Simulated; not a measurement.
## TiRh under changes of volume

One of the cells (15.116 Å³/atom); the others are scaled copies at fixed shape and fractional positions:

```
Rh Ti
1.0
     3.11520    0.00000    0.00000
     0.00000    3.11520    0.00000
     0.00000    0.00000    3.11520
Rh Ti
1 1
Direct
  0.00000 0.00000 0.00000
  0.50000 0.50000 0.50000
```

The cell comes from a database or a generator and needn't be the stable form of this composition.

| Item | Value |
| --- | --- |
| Program | unnamed code |
| Functional | r2SCAN |
| Potentials or basis | built-in PAW |
| Cutoff | 500 eV (not typed: the program's choice for these potentials) |
| k mesh | 9 × 9 × 9 |
| Occupations | fermi-dirac, width 0.05 eV |
| Spin | no spin polarisation |

```tsv
volume (Å³/atom)	energy over the lowest point (meV/atom)	pressure (GPa)
14.209	?	?
14.511	2.77	3.7
14.813	0.00	-0.6
15.116	4.98	-4.5
15.418	16.89	-8.0
15.720	34.99	-11.1
16.023	58.63	-13.8
```

Task: What does the run at 14.209 Å³/atom give?

Result: Energy over the lowest point 14.22 meV/atom; pressure 8.5 GPa.

Worked out: A Birch-Murnaghan fit of order 3 (a polynomial in V^(-2/3)) to the other rows has its minimum at 14.77 Å³/atom with B0 = V·E''(V) = 205 GPa and B' = 4.6. It gives 14.26 meV/atom at 14.209 Å³/atom, against the run's 14.22, and -dE/dV = 8.6 GPa, against 8.5.

Energies are extrapolated to zero smearing.

Caveats: the PAW data sets come from PBE, with cores solved anew for the run's functional, which leaves a small shift of forces and pressure.

Run times: 7 timed runs behind this (r2SCAN single point; inputs of 2 atoms) needed 1.7 to 2.2 s of wall time each (median 1.8 s), on 2 threads of Arm Neoverse V1. Launch command: `dft run input.yaml --threads 2 --pin off --max-ram 5632MiB --backend cpu --events-out ev --progress --plain --runs-dir out`. The hosts were shared, and the program was a development build.
